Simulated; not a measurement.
Wanted: the native input for a run.

```yaml
Task: single point
Functional: PBE
Potentials_or_basis: built-in PAW
Cutoff: "420 eV (not typed: the program's choice for these potentials)"
k_mesh: 9 × 10 × 10
Occupations: fermi-dirac, width 0.05 eV
Spin: collinear spin, ferromagnetic start
Starting_moments: "[0.0, 1.0, 0.0, 0.0] μB"
```

The system is LaNiC2.

```
La Ni C
1.0
     3.99680    0.00000    0.00000
     0.00000    2.26940    3.05973
     0.00000   -2.26940    3.05973
La Ni C
1 1 2
Direct
  0.00000 0.00054 0.00054
  0.50000 0.61158 0.61158
  0.50000 0.15180 0.45108
  0.50000 0.45108 0.15180
```

The cell is a database's computed one.

These files were run (other wordings do the same):

input.yaml

```yaml
crystal:
  lattice:
    - [3.99680262, 0.0, 0.0]
    - [0.0, 2.26940313, 3.0597332]
    - [0.0, -2.26940313, 3.0597332]
  atoms:
    - { symbol: La, position: [0.0, 0.00053969, 0.00053969] }
    - { symbol: Ni, position: [0.5, 0.61157844, 0.61157844], spin: 1.0 }
    - { symbol: C, position: [0.5, 0.15180245, 0.45107842] }
    - { symbol: C, position: [0.5, 0.45107842, 0.15180245] }
hamiltonian:
  xc: pbe
  pseudopotentials: { kind: paw }
magnetization:
  spin_polarized: true
kpoints:
  mp_grid: { grid: [9, 10, 10] }
scf:
  occupations: { method: fermi_dirac, width: 0.05 }
output:
  forces: true
  stress: true
  eigenvalues: true
```

Potentials or basis: built-in PAW.

The run is started by

```bash
$ dft run input.yaml --threads 2 --pin off --max-ram 5120MiB --backend cpu --events-out ev --progress --plain --runs-dir out
```

It gave:

```
Pressure               : 1.6 GPa
Largest force          : 0.128 eV/Å
Band gap on the k mesh : none (metal or under the smearing width)
Net moment             : 0.00 μB per cell
Absolute moment        : 0.00 μB per cell
```

Caveat: the starting moments weren't kept.

It took 32 s on 2 threads of Arm Neoverse V2, on a shared host, peak memory 0.65 GiB.
